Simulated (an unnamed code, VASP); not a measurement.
**WS2 (Tungstenite): VASP beside the unnamed code**

```
S W
1.0
     3.15694    0.00000    0.00000
    -1.57847    2.73399    0.00000
     0.00000    0.00000   44.44293
S W
4 2
Direct
  0.33333 0.66667 0.39609
  0.33333 0.66667 0.46699
  0.66667 0.33333 0.53301
  0.66667 0.33333 0.60391
  0.66667 0.33333 0.43156
  0.33333 0.66667 0.56844
```

Alike in both runs: functional PBE; dispersion D3(BJ); k mesh 12 × 12 × 1; occupations gaussian, width 0.02 eV; no spin polarisation.

The unnamed code relaxed the structure, and its values are those at the end. VASP's run is a single point on that final structure, the one shown.

|  | VASP | unnamed code |
| --- | --- | --- |
| version | VASP 6.6.1 | unnamed code |
| potentials or method | VASP PAW PBE potentials, release 64 (S, W_sv) | scalar-relativistic, plane waves, PAW |
| plane-wave cutoff (eV) | 520 | 420 |
| valence electrons in the cell | 52 | 52 |

The unnamed code gave:

```
gap on the k mesh at the Fermi level (eV) : 1.35
least direct gap on the mesh (eV)         : 1.88
```

Question: Which values does VASP return?

Answer: gap on the k mesh at the Fermi level (eV): 1.37; least direct gap on the mesh (eV): 1.88.

The unnamed code warned: «xc_potential_rough_in_thin_density».

Caveats: spin-orbit coupling is left out, which moves the levels of the heavy elements. PBE gaps usually lie below the measured ones, often by a third to a half.
